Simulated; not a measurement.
# LiMg3: what symmetry allows forces and stress to be

```
CELL_PARAMETERS angstrom
0.00000 3.48369 3.48369
3.48369 0.00000 3.48369
3.48369 3.48369 0.00000
ATOMIC_POSITIONS crystal
Li 0.50000 0.50000 0.50000
Mg 0.00000 0.00000 0.00000
Mg 0.26292 0.26292 0.23708
Mg 0.75000 0.75000 0.75000
```

These are results of DFT PBE, scalar-relativistic, plane waves, PAW, not measurements.

Settings: cutoff 420 eV, Γ-centred mesh 10×10×10 on the computed 4-atom cell, Gaussian smearing of 0.10 eV; no spin polarisation.

This distorted cell has space group Imm2, with 4 operations.

Q: Without a calculation: in which directions can each atom feel a force?

A: A force must be left unchanged by every operation that keeps its atom in place, so it lies in the space that those operations leave fixed. Atoms that the group maps onto each other feel forces of one size.
```tsv
atom	site symmetry	operations at the site	equivalent to atom	allowed force (Cartesian)
Li1	mm2	4	1	along (0.00, 0.00, 1.00)
Mg2	mm2	4	2	along (0.00, 0.00, 1.00)
Mg3	mm2	4	3	along (0.00, 0.00, 1.00)
Mg4	mm2	4	4	along (0.00, 0.00, 1.00)
```

That leaves 4 independent force components of 12, tied by 1 condition that the forces sum to zero, so 3 remain. A relaxation in this cell that keeps the symmetry moves the atoms in these directions alone.

Q: And the stress tensor?

A: It must be invariant under the point group, which leaves 3 independent components: yz, xz vanish; xx = yy.

Q: Do the computed values obey this?

A: Yes. Forces (eV/Å):
```
Li1  0.000  0.000  0.075
Mg2  0.000  0.000  0.145
Mg3  0.000  0.000 -0.248
Mg4  0.000  0.000  0.029
```

Stress (GPa, compression positive, xx yy zz yz xz xy): 0.86 0.86 0.85 0.00 0.00 -0.21. The program imposes the same operations on density, forces and stress, so this confirms the analysis and is no independent test of the calculation.

Time and hardware: the PBE single point behind this (4 atoms in its input) took 37 s (wall time) on one thread (processor not recorded). The program was a development build.
